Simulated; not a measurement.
## Does relaxation matter for the field gradients of KCdF₃?

Start: a COD entry.

```cif
data_KCdF3
_symmetry_space_group_name_H-M 'Pnma'
_symmetry_Int_Tables_number 62
_cell_length_a 6.1030
_cell_length_b 8.6600
_cell_length_c 6.1030
_cell_angle_alpha 90.000
_cell_angle_beta 90.000
_cell_angle_gamma 90.000
loop_
_atom_site_label
_atom_site_type_symbol
_atom_site_symmetry_multiplicity
_atom_site_Wyckoff_symbol
_atom_site_fract_x
_atom_site_fract_y
_atom_site_fract_z
K K 4 c 0.0276 0.2500 0.9909
Cd Cd 4 b 0.0000 0.0000 0.5000
F9 F 4 c 0.4824 0.2500 0.0663
F13 F 8 d 0.2885 0.0268 0.7111
```

One atom of each set is listed.

All values are calculated (DFT, PBE, plane waves and PAW, scalar-relativistic, 420 eV cutoff, Γ-centred 4×3×4 k-points, Fermi–Dirac smearing 0.02 eV), not measured.

The largest force at the start is 0.25 eV/Å. Relaxing the ions at fixed cell moves them by 0.169 Å at most (atom 13, F) and 0.127 Å rms. End positions:

K (0.0444, 0.2500, 0.9921)
Cd (0.0000, 0.0000, 0.5000)
F9 (0.4767, 0.2500, 0.0842)
F13 (0.2978, 0.0438, 0.7016)

```
site  moved (Å)                                   first shell before                               first shell after  V_zz before (10²¹ V/m²)  η before
   K      0.102          8 F at 2.72–3.03 Å; also 2 F at 3.36–3.41 Å                              8 F at 2.62–3.01 Å                     1.07      0.64
  Cd      0.000                                   6 F at 2.19–2.21 Å                                   6 F at 2.23 Å                    -1.15      0.84
  F9      0.115       2 Cd at 2.21 Å, angle 158°; also 1 K at 2.72 Å              2 Cd at 2.23 Å, 2 K at 2.62–2.70 Å                     7.97      0.08
 F13      0.169  2 Cd at 2.19–2.20 Å, angle 159°; also 1 K at 2.72 Å  2 Cd at 2.23 Å, angle 151°; also 1 K at 2.62 Å                     8.25      0.01
```

(1) How do the gradients change?

Results:

(1) 

```json
{"site": "K", "V_zz after": "-1.25", "η after": "0.57", "change of V_zz": "–"}
{"site": "Cd", "V_zz after": "-0.72", "η after": "0.92", "change of V_zz": "+0.43"}
{"site": "F9", "V_zz after": "8.41", "η after": "0.10", "change of V_zz": "+0.44"}
{"site": "F13", "V_zz after": "8.30", "η after": "0.05", "change of V_zz": "+0.05"}
```

The largest change of V_zz along a kept axis is on F9, from 7.97 to 8.41. The whole tensor moves most on Cd, by 1.27 along its most changed direction. In per cent, |V_zz| changes by -38 on Cd, +1 to +6 on F (all sites that start above 0.5, bar those whose gradient vanishes or changes sign or whose main axis turns by over 40°). On Cd V_xx and V_yy change places (or their axes turn by over 50°), so the two values of η hide a larger change. On K the largest principal value lies along another axis in the second run, so the two V_zz can't be compared directly.

Without spin–orbit coupling (the program notes it for Cd) the gradients can shift by some per cent, and by up to a factor of two, as the program warns.
Before: At this cell the principal stresses reach 5 GPa in size with PBE, which can matter for small gradients.

Timing: of two timed runs behind this (inputs of 20 atoms), the shorter needed 67 s of wall time and the longer 3.5 min, on one thread of Arm Neoverse V1. Launch command: `dft run input.yaml --threads 1 --pin off --max-ram 3072MiB --backend cpu --events-out ev --progress --plain --runs-dir out`. The hosts were shared with other jobs. The program was a development build.
